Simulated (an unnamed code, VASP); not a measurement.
This is a calculation of ZrB for VASP 6.6.1.

File INCAR:

```
PREC = Accurate
ENCUT = 520
EDIFF = 1E-6
ISMEAR = 1
SIGMA = 0.1
LREAL = False
LASPH = True
NELM = 150
ALGO = Normal
ISIF = 2
LWAVE = False
LCHARG = False
MAGMOM = 0 0 0 0 0 0
LORBIT = 11
LSORBIT = True
GGA_COMPAT = False
LORBMOM = True
LMAXMIX = 4
GGA = B5
ALDAX = 1.0
AGGAX = 1.0
AGGAC = 1.0
ALDAC = 0.0
NBANDS = 27
```

KPOINTS

```
regular mesh
0
Gamma
  10 10 10
```

POSCAR

```
ZrB
1.0
    0.0000000000      2.2935772291      2.2935772291
    2.2935772291      0.0000000000      2.2935772291
    2.2935772291      2.2935772291      0.0000000000
Zr B
1 1
Direct
    0.0000000000      0.0000000000      0.0000000000
    0.5000000000      0.5000000000      0.5000000000
```

Potentials or basis: VASP PAW PBE potentials, release 64 (Zr_sv, B).

Command:

```console
$ cat potpaw_PBE.64/Zr_sv/POTCAR potpaw_PBE.64/B/POTCAR > POTCAR
$ mpirun -np 1 vasp_ncl > vasp.out
```

**Question.** Set up the same calculation for the unnamed code. Potentials there: unnamed-code PAW.

**Answer.** As run (the cutoff follows the program's own potentials):

File input.yaml:

```yaml
crystal:
  lattice:
    - [0.0, 2.2935772291, 2.2935772291]
    - [2.2935772291, 0.0, 2.2935772291]
    - [2.2935772291, 2.2935772291, 0.0]
  atoms:
    - { symbol: Zr, position: [0.0, 0.0, 0.0] }
    - { symbol: B, position: [0.5, 0.5, 0.5] }
hamiltonian:
  xc: blyp
  pseudopotentials: { kind: paw_fr }
magnetization:
  noncollinear: true
  spin_orbit: true
kpoints:
  mp_grid: { grid: [10, 10, 10] }
scf:
  occupations: { method: methfessel_paxton, width: 0.1 }
output:
  forces: true
  stress: true
  eigenvalues: true
```

Potentials or basis: unnamed-code PAW.

The run is started by

```sh
$ dft run input.yaml --threads 1 --pin off --max-ram 2560MiB --backend cpu --events-out ev --progress --plain --runs-dir out
```

Both were run:

|  | VASP | unnamed code | unnamed code less VASP |
| --- | --- | --- | --- |
| gap on the k mesh at the Fermi level (eV) | none | none | - |
| net moment per atom (μB) | 0.00 | 0.00 | 0.000 |

A gap of «none» marks a metal or a gap that the smearing closes.

Cost of the runs:

- unnamed code: 4.3 s of wall time on 1 thread of an Arm Neoverse V1, started by `dft run input.yaml --threads 1 --pin off --max-ram 2560MiB --backend cpu --events-out ev --progress --plain --runs-dir out`.

Each time is that of a single run on a shared host, so it is rough. A run may also have computed things that aren't shown. The unnamed code was a development build. These times show the scale of the cost.
